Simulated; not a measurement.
Runs of the program on NbRh. The structure is tetragonal, space group P4/mmm (No. 123). The conventional cell has a = 2.842 Å, b = 2.842 Å, c = 3.809 Å, α = 90.00°, β = 90.00°, γ = 90.00°. Rh (site symmetry 4/mmm) is surrounded by 8 Nb at 2.77 Å and 4 Rh at 2.84 Å. Nb (site symmetry 4/mmm) is surrounded by 8 Rh at 2.77 Å and 4 Nb at 2.84 Å.

```csv
level,k mesh,cutoff (eV),mesh quality,V0 of scaled cells (Å³/atom),B0 (GPa)
PBEsol,9 × 9 × 7,420,not flagged,(a),243
LDA,9 × 9 × 7,420,not flagged,(c),(b)
PBE0,6 × 6 × 4,420,coarse,15.47,251
r2SCAN,9 × 9 × 7,500,not flagged,15.61,235
```

Alike in all rows: task equation of state; potentials or basis built-in PAW; no spin polarisation; cell as given; smearing fermi-dirac 0.05 eV.

Problem. Estimate the missing entries.

Solution. (a) 15.32; (b) 258; (c) 15.01.

Caveats: some runs use coarse meshes; the cell was scaled at fixed shape and fractional positions, which overstates the stiffness of a crystal with free parameters, most of all of layers and chains; the PAW data sets were made with another functional, which shifts forces and pressure a little (some runs).

Runs at the PBE level aren't shown here.

Wall time of the runs with 2 atoms in the input: LDA equation of state, 11 s; PBEsol equation of state, 12 s; r2SCAN equation of state, 27 s; PBE0 equation of state, 8.2 min. They ran on 2 threads of AMD EPYC (Zen 3). This isn't a like-for-like benchmark. The hosts were shared, so the times are rough. The program was a development build.
